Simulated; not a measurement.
Does relaxation matter for the field gradients of Al5HO8?

Start: a COD entry (perhaps calculated rather than measured), atoms as given.

Space group P6_3mc (No. 186); a = 5.6153, c = 8.8241 Å, γ = 120.00°.

```
site  Wyckoff  site symmetry       x       y       z
 Al1       6c            .m.  0.3314  0.1657  0.1421
 Al5       2b            3m.  0.3333  0.6667  0.3478
 Al7       2b            3m.  0.6667  0.3333  0.4594
   H       2a            3m.  0.0000  0.0000  0.9132
 O13       6c            .m.  0.1658  0.8342  0.2444
 O17       6c            .m.  0.0289  0.5145  0.5066
 O21       2a            3m.  0.0000  0.0000  0.5242
 O23       2b            3m.  0.6667  0.3333  0.2523
```

One atom of each set is listed.

Level of theory: DFT, PBE, plane waves and PAW, scalar-relativistic, 420 eV cutoff, Γ-centred 4×4×3 k-points, Fermi–Dirac smearing 0.02 eV.

The largest force at the start is 0.36 eV/Å. Relaxing the ions at fixed cell moves them by 0.023 Å at most (atom 12, H) and 0.009 Å rms.

```tsv
site	moved (Å)	first shell before	first shell after	V_zz before (10²¹ V/m²)	η before
Al1	0.001	6 O at 1.85–1.97 Å	6 O at 1.85–1.97 Å	1.34	0.77
Al5	0.006	6 O at 1.87–2.04 Å	6 O at 1.87–2.03 Å	0.60	0.00
Al7	0.010	4 O at 1.81–1.83 Å	4 O at 1.81–1.83 Å	1.81	0.00
H	0.023	1 O at 0.98 Å	1 O at 0.99 Å	3.65	0.00
O13	0.005	3 Al at 1.85–1.87 Å; also 1 H at 2.19 Å	3 Al at 1.85–1.87 Å; also 1 H at 2.18 Å	-4.81	0.50
O17	0.001	4 Al at 1.81–2.04 Å	4 Al at 1.81–2.03 Å	3.10	0.05
O21	0.014	1 H at 0.98 Å, 3 Al at 1.92 Å	1 H at 0.99 Å, 3 Al at 1.93 Å	10.19	0.00
O23	0.010	4 Al at 1.83–1.90 Å	4 Al at 1.83–1.90 Å	2.51	0.00
```

Question: What are V_zz and η after the relaxation?

Answer: 

| site | V_zz after | η after | change of V_zz |
| --- | --- | --- | --- |
| Al1 | 1.37 | 0.74 | +0.03 |
| Al5 | 0.58 | 0.00 | -0.02 |
| Al7 | 1.88 | 0.00 | +0.07 |
| H | 3.41 | 0.00 | -0.24 |
| O13 | -4.80 | 0.53 | +0.01 |
| O17 | 3.09 | 0.03 | -0.01 |
| O21 | 10.26 | 0.00 | +0.07 |
| O23 | 2.59 | 0.00 | +0.08 |

The largest change of V_zz is on H, from 3.65 to 3.41. In per cent, |V_zz| changes by -3 to +4 on Al, -7 on H, 0 to +3 on O (all sites that start above 0.5).

Timing: of two timed runs behind this (inputs of 28 atoms), the shorter needed 29 s of wall time and the longer 69 s, on one thread of Arm Neoverse V1. Launch command: `dft run input.yaml --threads 1 --pin off --max-ram 2560MiB --backend cpu --events-out ev --progress --plain --runs-dir out`. The hosts were shared with other jobs. The program was a development build.
